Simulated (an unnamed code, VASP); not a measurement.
# Cross-check of LiCl between VASP and the unnamed code

One calculation is typed for both programs; each brings its own data sets and cutoff. How far apart do they land? The cell is a member of a volume series, scaled by 0.97 from a relaxed one, so a pressure remains.

Method: plane waves, with VASP 6.6.1 beside it; single point at LDA and single point at r2SCAN, in the unnamed code.

### Step 1. The starting structure

It takes space group Fm-3m (No. 225, cubic). Conventional cell: a = 4.911 Å, b = 4.911 Å, c = 4.911 Å, α = 90.00°, β = 90.00°, γ = 90.00°. Nearest to Cl lie 6 Li at 2.46 Å. Nearest to Li lie 6 Cl at 2.46 Å. Farther neighbours and most contacts between anions are not listed.

### Step 2. The unnamed code: single point, LDA, volume scaled by 0.97

The unnamed code runs on its default PAW (the set named soft_2) files.

With cell and atoms fixed, the geometry can't cause a difference; cores, projectors, grids and the points listed under the comparison can.

File input.yaml:

```yaml
crystal:
  lattice:
    - [0.0, 2.45541605, 2.45541605]
    - [2.45541605, 0.0, 2.45541605]
    - [2.45541605, 2.45541605, 0.0]
  atoms:
    - { symbol: Cl, position: [0.5, 0.5, 0.5] }
    - { symbol: Li, position: [0.0, 0.0, 0.0] }
hamiltonian:
  xc: lda
  pseudopotentials: { kind: paw }
kpoints:
  mp_grid: { grid: [8, 8, 8] }
scf:
  occupations: { method: gaussian, width: 0.03 }
  n_extra_bands: 4
output:
  forces: true
  stress: true
  eigenvalues: true
```

Command:

```
$ dft run input.yaml --threads 2 --pin off --max-ram 4608MiB --backend cpu --events-out ev --progress --plain --runs-dir out
```

Numbers of over 12 decimals in the logs are rounded to 6 here.

The program printed:

```text
scf.n_extra_bands = 4 over 5 filled bands (N_el = 10.0): the run solves 9 bands
Engine: dft, aarch64-unknown-linux-gnu
Pseudopotentials: kind: paw
Pseudopotential: Cl, paw, valence charge 7, recommended cutoff 420 eV (normal), Cl.paw
Pseudopotential: Li, paw, valence charge 3, recommended cutoff 420 eV (normal), Li.paw
Functional definition: SPW92
  exchange = slater_x
  correlation = pw_c
Crystal: 2 atoms, lattice volume = 29.608 Å³
Basis set: ecut = 420 eV, 561 PW (Γ)
Bands: 9, of which v1, the nominal top of the filled ones, is band 5 counted from 1 (4 counted from 0)
Symmetry: 48 space group operations
Space group: Fm-3m (ITA 225), of the structure as read, at distance tolerance 3.1e-5 Å
k-points: 29 of 512
Non-local potential: Cl, projectors of the file, l = 0: 2, l = 1: 2, l = 2: 2
Non-local potential: Li, projectors of the file, l = 0: 3, l = 1: 2, l = 2: 1
PAW form: soft (Blöchl's): semilocal exchange-correlation on the pseudo side does not see the compensation charge
PAW frozen core: Cl, regenerated for the run's functional, and the local potential with it (the file was generated under x = pbe(κ = 0.804, μ = 0.219515), c = pbe(β = 0.066725))
PAW one-centre angular grid: Cl, 110 points (default); XC on 64 Gauss nodes
PAW one-centre angular grid: Li, 110 points (default); XC on 64 Gauss nodes
Initial density: superposition of atomic densities (neutral atoms: chi_scale 0, normalization atom), corrected by the library's trained network
Initial wavefunctions: pseudopotential atomic-orbital guess
Functional: x = slater, c = lda
SCF iter   1: F=—  HF=-1249.479987 eV  |F-HF|=—  |Δ(HF+E_count)|=         —  Δρ=7.30e-3  dr2=1.09e-2  ethr=1.77e-3  ⟨swp⟩=5.2  Hψ=1809  notcnv=0
preconditioner: auto → none  [insulator: Δε(μ)=6.455 eV  Ē_g=14.481 eV  σ=0.030 eV  W_gap=1.00  n_scr=8 (ndim 8)  ℏωp=19.3 eV  f_vac=0.000  D(μ)=0.00/eV (n_scr^D=0)  ε∞_Penn≈2.8]
SCF iter   2: F=—  HF=-1249.473223 eV  |F-HF|=—  |Δ(HF+E_count)|=   6.76e-3  Δρ=3.20e-3  dr2=1.26e-3  ethr=1.09e-4  ⟨swp⟩=2.9  Hψ=750  notcnv=0
SCF iter   3: F=—  HF=-1249.472201 eV  |F-HF|=—  |Δ(HF+E_count)|=   1.02e-3  Δρ=5.61e-4  dr2=1.07e-4  ethr=1.26e-5  ⟨swp⟩=2.0  Hψ=494  notcnv=0
SCF iter   4: F=—  HF=-1249.472165 eV  |F-HF|=—  |Δ(HF+E_count)|=   3.58e-5  Δρ=9.61e-5  dr2=1.23e-6  ethr=1.07e-6  ⟨swp⟩=2.4  Hψ=362  notcnv=0
SCF iter   5: F=—  HF=-1249.472168 eV  |F-HF|=—  |Δ(HF+E_count)|=   2.76e-6  Δρ=5.51e-6  dr2=6.40e-9  ethr=1.23e-8  ⟨swp⟩=2.3  Hψ=394  notcnv=0
SCF iter   6: F=-1249.472168 eV  HF=-1249.472168 eV  |F-HF|=2.27e-12  |Δ(HF+E_count)|=   1.20e-9  Δρ=5.46e-7  dr2=2.22e-11  ethr=6.40e-11  ⟨swp⟩=1.2  Hψ=792  notcnv=0
SCF 1 converged in 6 iterations: F = -1249.472168 eV  dr2 = 2.22e-11
  greatest PAW one-centre occupation: 1.000 electrons in one spin orbital (limit 2), on the Li atom at site 1 (counted from 0), in its partial waves of l = 0
SCF converged after 6 iterations
Free energy (F): -1249.472168 eV
Harris-Foulkes:  -1249.472168 eV  (|F-HF|=2.27e-12)
Internal energy: -1249.472168 eV  (E = F + TS)
E sigma→0 (E₀):  -1249.472168 eV
Fermi energy:    5.977037 eV
--- Per-component energies (eV) ---
  E_band       = -93.154994
  E_kinetic    = 184.943046
  E_local      = -297.937873  (includes V_loc(G=0)·N_el)
  E_nonlocal   = -2.649150
  E_hartree    = 84.595856
  E_xc         = -117.739945
  E_vxc        = -136.878457  (∫ρ·V_xc dr)
  E_paw        = -643.901574  (= ΣΔE_a)
  E_vpaw       = -9.824419  (= ΣTr[D̂ρ^β])
  E_aug_tail   = 0.000123  (compensation charges beyond the density's cutoff)
  E_ewald      = -456.973142
  E_core_change = 0.190492  (= ΣΔE_core)
  E_smearing   = -0.000000  (= −TS)
  E_closure    = 0.000000  (closes the sum)
  Σ components = -1249.472168   (vs F -1249.472168, Δ=0.00e0)
--- Forces (eV/Å), atoms counted from 1 ---
  atom   1  Cl     0.00000000     0.00000000     0.00000000
  atom   2  Li    -0.00000000    -0.00000000    -0.00000000
  max |Σ_I F_I| component: 1.30e-30 eV/Å
--- Stress (GPa, compression-positive) ---
        1.427809       0.000000      -0.000000
        0.000000       1.427809       0.000000
       -0.000000       0.000000       1.427809
  P = ⅓ Tr σ = 1.4278 GPa (14.278 kbar)
--- Band table (eV; the first three rows and the last of 29) ---
  k-point 0: bands = ["-39.5597", "-11.1467", "2.7180", "2.7180", "2.7180", "9.5368", "14.3638", "14.3638", "14.3638"]
  k-point 1: bands = ["-39.5587", "-11.0467", "2.0707", "2.6653", "2.6653", "9.9896", "13.6703", "14.3396", "14.3396"]
  k-point 2: bands = ["-39.5564", "-10.7879", "0.7794", "2.5468", "2.5468", "10.0598", "13.1695", "13.1695", "14.0018"]
  k-point 28: bands = ["-39.5513", "-10.0190", "0.0059", "0.0059", "1.3898", "12.4712", "12.7936", "13.2314", "13.2314"]
```

Elapsed: 0.77 s, on 2 threads of Arm Neoverse N1, shared host; peak memory 0.24 GiB.

In the SCF lines HF is the Harris–Foulkes energy and dr2 the Hartree energy of the density residual, in eV; the loop may stop once dr2 is under the threshold and the program's other checks hold. Hψ counts applications of the Hamiltonian.

The run ends at a pressure of 1.43 GPa.

### Step 3. VASP: single point, LDA, volume scaled by 0.97

The same cell, functional (in two slightly different forms), mesh and smearing now go to VASP, with its own data sets and cutoff.

Lines of VASP's logs that name or quote its potential files are left out.

The input asks for a relaxation, which ended at its first step since no free force or stress exceeded the threshold; so it serves as a single point.

File INCAR:

```
SYSTEM = LiCl
PREC = Accurate
ENCUT = 700
EDIFF = 1E-07
NELM = 100
ISMEAR = 0
SIGMA = 0.03
LREAL = .FALSE.
ALGO = Normal
GGA = CA
NBANDS = 11
LORBIT = 11
LWAVE = .FALSE.
LCHARG = .FALSE.
KPAR = 4
IBRION = 2
NSW = 50
ISIF = 4
EDIFFG = -0.002
```

File POSCAR:

```
LiCl
1.0
    0.0000000000      2.4554160510      2.4554160510
    2.4554160510      0.0000000000      2.4554160510
    2.4554160510      2.4554160510      0.0000000000
Cl Li
1 1
Direct
    0.5000000000      0.5000000000      0.5000000000
    0.0000000000      0.0000000000      0.0000000000
```

File KPOINTS:

```
Automatic mesh
0
Gamma
8 8 8
0 0 0
```

Potentials, in the order of the species: Cl and Li_sv (LDA family, release 64).

Command:

```
$ mpirun -np 4 vasp_std
```

The program printed:

```text
[banner, memory and clock lines left out]
running    4 mpi-ranks, on    1 nodes
 distrk:  each k-point on    1 cores,    4 groups
 distr:  one band on    1 cores,    1 groups

 POSCAR found type information on POSCAR ClLi
 POSCAR found :  2 types and       2 ions
 LDA part: xc-table for (Slater(with rela. corr.)+CA(PZ))
 , standard interpolation
 POSCAR, INCAR and KPOINTS ok, starting setup
 FFT: planning ... GRIDC
 FFT: planning ... GRID_SOFT
 FFT: planning ... GRID
 WAVECAR not read
 entering main loop
       N       E                     dE             d eps       ncg     rms          rms(c)
DAV:   1     0.454546035245E+02    0.45455E+02   -0.52093E+03   638   0.105E+03
DAV:   2    -0.560435214768E+01   -0.51059E+02   -0.49217E+02   808   0.170E+02
DAV:   3    -0.809924351167E+01   -0.24949E+01   -0.24880E+01   844   0.391E+01
DAV:   4    -0.815872280749E+01   -0.59479E-01   -0.59426E-01   938   0.574E+00
DAV:   5    -0.815924820908E+01   -0.52540E-03   -0.52540E-03   812   0.537E-01    0.261E+00
DAV:   6    -0.809837690804E+01    0.60871E-01   -0.10630E-01   822   0.160E+00    0.180E+00
DAV:   7    -0.809085915989E+01    0.75177E-02   -0.30492E-02   925   0.951E-01    0.848E-01
DAV:   8    -0.809069521807E+01    0.16394E-03   -0.25139E-03   915   0.357E-01    0.119E-01
DAV:   9    -0.809067292692E+01    0.22291E-04   -0.99231E-05   777   0.712E-02    0.237E-02
DAV:  10    -0.809067928370E+01   -0.63568E-05   -0.65962E-06   805   0.205E-02    0.563E-03
DAV:  11    -0.809067920069E+01    0.83011E-07   -0.79115E-07   765   0.670E-03
   1 F= -.80906792E+01 E0= -.80906792E+01  d E =-.809068E+01
 curvature:   0.00 expect dE= 0.000E+00 dE for cont linesearch  0.000E+00
 trial: gam= 0.00000 g(F)=  0.964E-61 g(S)=  0.867E-33 ort = 0.000E+00 (trialstep = 0.100E+01)
 search vector abs. value=  0.100E-09
 reached required accuracy - stopping structural energy minimisation
```

Parts of OUTCAR (step 3):

```text
ion  position               nearest neighbor table
   1  0.500  0.500  0.500-   2 2.46   2 2.46   2 2.46   2 2.46   2 2.46   2 2.46
   2  0.000  0.000  0.000-   1 2.46   1 2.46   1 2.46   1 2.46   1 2.46   1 2.46

  LATTYP: Found a face centered cubic cell.
 ALAT       =     4.9108321020

 Subroutine GETGRP returns: Found 48 space group operations
 (whereof 48 operations were pure point group operations)

The static configuration has the point symmetry O_h .

 Found     29 irreducible k-points:

   k-points           NKPTS =     29   k-points in BZ     NKDIM =     29   number of bands    NBANDS=     11

   dimension x,y,z NGX =    30 NGY =   30 NGZ =   30
   dimension x,y,z NGXF=    60 NGYF=   60 NGZF=   60

   ENCUT  =  700.0 eV  51.45 Ry    7.17 a.u.   7.49  7.49  7.49*2*pi/ulx,y,z

   NELECT =      10.0000    total number of electrons

 k-points in reciprocal lattice and weights: Automatic mesh
   0.00000000  0.00000000  0.00000000       0.002
   0.12500000  0.00000000  0.00000000       0.016
   0.25000000  0.00000000  0.00000000       0.016
   0.37500000  0.00000000  0.00000000       0.016
   0.50000000  0.00000000  0.00000000       0.008
   0.12500000  0.12500000  0.00000000       0.012
   0.25000000  0.12500000  0.00000000       0.047
   0.37500000  0.12500000  0.00000000       0.047
   0.50000000  0.12500000  0.00000000       0.047
[...]
-0.37500000  0.50000000  0.12500000       0.023
  -0.25000000  0.50000000  0.25000000       0.012

 average (electrostatic) potential at core
       1 -95.7153       2 -63.5978

 E-fermi :   1.6672

 k-point     1 :       0.0000    0.0000    0.0000
  band No.  band energies     occupation
      1     -40.7690      2.00000
      2     -12.3078      2.00000
      3       1.5339      2.00000
      4       1.5339      2.00000
      5       1.5339      2.00000
      6       8.3680      0.00000
      7      13.3661      0.00000
      8      13.3661      0.00000
      9      13.3661      0.00000
     10      16.4043      0.00000
    ...

 k-point     2 :       0.1250    0.0000    0.0000
  band No.  band energies     occupation
      1     -40.7681      2.00000
      2     -12.2073      2.00000
      3       0.8868      2.00000
      4       1.4812      2.00000
      5       1.4812      2.00000
      6       8.8200      0.00000
      7      12.6094      0.00000
      8      13.3153      0.00000
      9      13.3153      0.00000
     10      14.7134      0.00000
    ...

 k-point     3 :       0.2500    0.0000    0.0000
  band No.  band energies     occupation
      1     -40.7658      2.00000
      2     -11.9467      2.00000
      3      -0.4055      2.00000
      4       1.3625      2.00000
      5       1.3625      2.00000
      6       8.9004      0.00000
      7      12.0934      0.00000
      8      12.0934      0.00000
      9      12.8861      0.00000
     10      15.6289      0.00000
    ...

  Total        0.2468024      0.2468024      0.2468024      0.0000000      0.0000000      0.0000000
  in kB       13.3553299     13.3553299     13.3553299      0.0000000      0.0000000      0.0000000
  external PRESSURE =      13.3553299 kB  Pullay stress =       0.0000000 kB

  energy-cutoff  :      700.00
  volume of cell :       29.61
      direct lattice vectors                 reciprocal lattice vectors
     0.000000000  2.455416051  2.455416051    -0.203631478  0.203631478  0.203631478
     2.455416051  0.000000000  2.455416051     0.203631478 -0.203631478  0.203631478
     2.455416051  2.455416051  0.000000000     0.203631478  0.203631478 -0.203631478

 POSITION                                       TOTAL-FORCE (eV/Angst)
 -----------------------------------------------------------------------------------
      2.45542      2.45542      2.45542        -0.000000     -0.000000      0.000000
      0.00000      0.00000      0.00000         0.000000      0.000000     -0.000000
 -----------------------------------------------------------------------------------
    total drift:                               -0.000000     -0.000000      0.000000

  FREE ENERGIE OF THE ION-ELECTRON SYSTEM (eV)
  ---------------------------------------------------
  free  energy   TOTEN  =        -8.0906792007 eV

  energy  without entropy=       -8.0906792007  energy(sigma->0) =       -8.09067920

 reached required accuracy - stopping structural energy minimisation

 total charge
# of ion       s       p       d       tot
------------------------------------------
    1        1.586   3.587   0.000   5.172
    2        2.012   0.061   0.000   2.073
--------------------------------------------------
tot          3.598   3.648   0.000   7.245

[... 3 further parts left out ...]
```

### Step 4. Side by side

Known differences besides the potentials themselves: the two LDA forms differ slightly; the cutoff is 420 eV in the unnamed code and 700 eV in VASP; VASP's log shows a relativistic correction to its local exchange, the unnamed code's none. Total energies have different zeros and are not compared.

The two programs side by side:

```tsv
quantity	unnamed code	VASP	difference
pressure (GPa)	1.43	1.34	+0.09
gap on the k mesh (eV)	6.518	6.545	-0.027
```

A gap on the mesh is an upper bound, since the band edges may lie between its points.

### Step 5. The unnamed code: single point, LDA, volume scaled by 1.03

A single point gives forces, pressure and levels at one fixed geometry, so differences don't come from the geometry; what else differs is listed under the comparison. The cell compared in this pair holds 31.44 Å³, against 29.61 Å³ for the pair before.

The cell is a member of a volume series, scaled by 1.03 from a relaxed one, so a pressure remains.

input.yaml, the sections that differ from step 2:

```yaml
crystal:
  lattice:
    - [0.0, 2.50503378, 2.50503378]
    - [2.50503378, 0.0, 2.50503378]
    - [2.50503378, 2.50503378, 0.0]
  atoms:
    - { symbol: Cl, position: [0.5, 0.5, 0.5] }
    - { symbol: Li, position: [0.0, 0.0, 0.0] }
# hamiltonian, kpoints, scf, output: as in step 2
```

Command:

```
$ dft run input.yaml --threads 2 --pin off --max-ram 4608MiB --backend cpu --events-out ev --progress --plain --runs-dir out
```

The program printed:

```text
[...]
Crystal: 2 atoms, lattice volume = 31.439 Å³
Basis set: ecut = 420 eV, 609 PW (Γ)
Bands: 9, of which v1, the nominal top of the filled ones, is band 5 counted from 1 (4 counted from 0)
Symmetry: 48 space group operations
[...]
k-points: 29 of 512
[...]
Free energy (F): -1249.473521 eV
[...]
Internal energy: -1249.473521 eV  (E = F + TS)
E sigma→0 (E₀):  -1249.473521 eV
Fermi energy:    5.338498 eV
[...]
--- Stress (GPa, compression-positive) ---
       -1.057671       0.000000       0.000000
        0.000000      -1.057671      -0.000000
        0.000000      -0.000000      -1.057671
  P = ⅓ Tr σ = -1.0577 GPa (-10.577 kbar)
--- Band table (eV; the first three rows and the last of 29) ---
[...]
[key lines of the parts left out:]
SCF converged after 6 iterations
```

Wall time 0.76 s (2 threads); peak memory 0.24 GiB; 1.1 s of CPU time.

The run ends at a pressure of -1.06 GPa.

### Step 6. VASP: single point, LDA, volume scaled by 1.03

The same cell, functional (in two slightly different forms), mesh and smearing now go to VASP, with its own data sets and cutoff.

The input asks for a relaxation, which ended at its first step since no free force or stress exceeded the threshold; so it serves as a single point.

INCAR is that of step 3.

File POSCAR:

```
LiCl
1.0
    0.0000000000      2.5050337838      2.5050337838
    2.5050337838      0.0000000000      2.5050337838
    2.5050337838      2.5050337838      0.0000000000
Cl Li
1 1
Direct
    0.5000000000      0.5000000000      0.5000000000
    0.0000000000      0.0000000000      0.0000000000
```

KPOINTS is that of step 3.

Command:

```
$ mpirun -np 4 vasp_std
```

The program printed:

```text
[... set-up lines as in an earlier step ...]
 entering main loop
       N       E                     dE             d eps       ncg     rms          rms(c)
DAV:   1     0.490318703686E+02    0.49032E+02   -0.50067E+03   638   0.105E+03
DAV:   2    -0.549137766112E+01   -0.54523E+02   -0.50879E+02   814   0.168E+02
DAV:   3    -0.809553316687E+01   -0.26042E+01   -0.25971E+01   813   0.399E+01
DAV:   4    -0.816279491512E+01   -0.67262E-01   -0.67205E-01   891   0.631E+00
[...]
DAV:   9    -0.809214011338E+01    0.18261E-04   -0.98570E-05   790   0.733E-02    0.260E-02
DAV:  10    -0.809214796650E+01   -0.78531E-05   -0.73867E-06   789   0.212E-02    0.684E-03
DAV:  11    -0.809214786996E+01    0.96543E-07   -0.94964E-07   770   0.703E-03
   1 F= -.80921479E+01 E0= -.80921479E+01  d E =-.809215E+01
[...]
reached required accuracy - stopping structural energy minimisation
```

Parts of OUTCAR (step 6):

```text
  Total       -0.2243316     -0.2243316     -0.2243316      0.0000000     -0.0000000      0.0000000
  in kB      -11.4322143    -11.4322143    -11.4322143      0.0000000     -0.0000000      0.0000000
  external PRESSURE =     -11.4322143 kB  Pullay stress =       0.0000000 kB

 POSITION                                       TOTAL-FORCE (eV/Angst)
 -----------------------------------------------------------------------------------
      2.50503      2.50503      2.50503         0.000000      0.000000      0.000000
      0.00000      0.00000      0.00000        -0.000000     -0.000000     -0.000000
 -----------------------------------------------------------------------------------
    total drift:                               -0.000000     -0.000000      0.000000

  FREE ENERGIE OF THE ION-ELECTRON SYSTEM (eV)
  ---------------------------------------------------
  free  energy   TOTEN  =        -8.0921478700 eV

  energy  without entropy=       -8.0921478700  energy(sigma->0) =       -8.09214787

[... 2 parts as in an earlier step ...]

[... 2 further parts left out ...]
[key lines of the parts left out:]
E-fermi :   1.3052
```

### Step 7. Side by side

Compared:

```tsv
quantity	unnamed code	VASP	difference
pressure (GPa)	-1.06	-1.14	+0.09
gap on the k mesh (eV)	6.415	6.429	-0.014
```

A gap on the mesh is an upper bound, since the band edges may lie between its points.

(Continued in part 2 of 2.)

[Lines on the potential files, build, host, timing and source positions are cut from VASP's logs without a mark.]

[Logs are printed without paths, hosts, clocks, repeated set-up lines and the standing remarks that a program may print on its own settings, such as how far it seeks lower states.]

[Hosts, paths, dates, database ids (printed as entryN), source tags and the programs' standing remarks are cut or masked in the printed files.]
